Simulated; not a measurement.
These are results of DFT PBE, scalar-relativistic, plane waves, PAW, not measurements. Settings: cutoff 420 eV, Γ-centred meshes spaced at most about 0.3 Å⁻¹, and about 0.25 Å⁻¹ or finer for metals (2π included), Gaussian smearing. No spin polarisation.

Temperature and zero-point effects are left out.

Two forms of Cs₂S₃ were relaxed alike.

A. Space group Amm2 (No. 38), orthorhombic, a = 6.350 Å, b = 9.969 Å, c = 8.314 Å. Cs on its first site is surrounded by 4 S at 3.47–3.57 Å and 1 S at 3.90 Å; Cs on its second site is surrounded by 2 S at 3.32 Å and 4 S at 3.60 Å; S on a site of symmetry m has 1 S at 2.09 Å, 1 S at 3.33 Å and 4 Cs at 3.47–3.60 Å; S on a site of symmetry mm2 is surrounded by 2 S at 2.09 Å, 2 Cs at 3.32 Å and 1 Cs at 3.90 Å.

B. Space group Im-3m (No. 229), cubic, a = 9.468 Å. Around Cs lie 6 S at 3.61 Å; S has 1 S at 2.05 Å and 4 Cs at 3.61 Å.

Question: Which is lower in energy, and by how much?

Answer: A is lower, by 58 meV/atom. A has space group Amm2 (No. 38), 52.6 Å³/atom and a gap of 1.59 eV on its mesh; B has space group Im-3m (No. 229), 42.4 Å³/atom and no gap. Counting S atoms around Cs (those within 1.25 times the shortest such distance or 1.15 times the sum of covalent radii; a plus sign parts nearer from farther groups; a slash parts the counts of unlike sites), A has Cs 4+1/6 and B has Cs 6. A holds S–S units of three or more atoms (shortest 2.09 Å); B holds S–S pairs (shortest 2.05 Å). The lower one is the more open, so pressure narrows the difference. Both come from invented guesses. The lowest form computed isn't among them: it has space group Cmc2_1 (No. 36), 36.9 Å³/atom, is reached from a cell as deposited in COD and lies 93 meV/atom below the best shown.

Kohn–Sham gaps at this level usually fall short of measured ones. A magnetic state wasn't ruled out in cells without spin, among them Im-3m. Cells relaxed within their symmetry can be saddle points. Some types were kept out of the candidates beforehand, so the set may lack a known form.
